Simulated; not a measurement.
LaCoO3:

```
CELL_PARAMETERS angstrom
2.71067 1.56500 4.32848
-2.71067 1.56500 4.32848
0.00000 -3.13001 4.32848
ATOMIC_POSITIONS crystal
La 0.75000 0.75000 0.75000
La 0.25000 0.25000 0.25000
Co 0.50000 0.50000 0.50000
Co 0.00000 0.00000 0.00000
O 0.69785 0.25000 0.80215
O 0.25000 0.80215 0.69785
O 0.80215 0.69785 0.25000
O 0.30215 0.75000 0.19785
O 0.75000 0.19785 0.30215
O 0.19785 0.30215 0.75000
```

Base run:

* Program: an electronic-structure code
* Functional: r2SCAN
* Potentials or basis: built-in PAW
* Cutoff: 500 eV (not typed: the program's choice for these potentials)
* k mesh: 6 × 6 × 6
* Occupations: fermi-dirac, width 0.05 eV
* Spin: collinear spin, ferromagnetic start
* Starting moments: [0.0, 0.0, 2.0, 2.0, 0.0, 0.0, 0.0, 0.0, 0.0, 0.0] μB

Its results: band gap on the k mesh 0.65 eV, direct; pressure 1.8 GPa; net moment 0.00 μB per cell.

**Question.** The run is repeated on the same cell with these changes: functional from r2SCAN to RPBE; cutoff from 500 eV (not typed: the program's choice for these potentials) to 420 eV (not typed: the program's choice for these potentials). What comes out?

**Answer.** Band gap on the k mesh none (metal or under the smearing width); pressure 9.3 GPa; net moment -0.02 μB per cell.

r2SCAN gives the wider gap, since meta-GGAs in the generalised Kohn-Sham scheme recover part of the derivative discontinuity.

Caveats: spin-orbit coupling is left out, which moves the levels of the heavy elements; the PAW data sets come from PBE, with cores solved anew for the run's functional, which leaves a small shift of forces and pressure; the starting moments weren't kept; the magnetic or orbital state may not be the lowest (some runs); semilocal functionals often make such compounds metallic where correlation or magnetic order opens a gap, which also shifts bond lengths (some runs).

Wall-clock times with 10 atoms in the input: RPBE band structure, 9.4 min; r2SCAN band structure, 16 min. They ran on 4 threads of Intel Xeon at 2.7 GHz. Launch command: `dft run input.yaml --threads 4 --pin off --max-ram 11264MiB --backend cpu --events-out ev --progress --plain --runs-dir out`. This isn't a like-for-like benchmark. The hosts were shared, and the program was a development build.
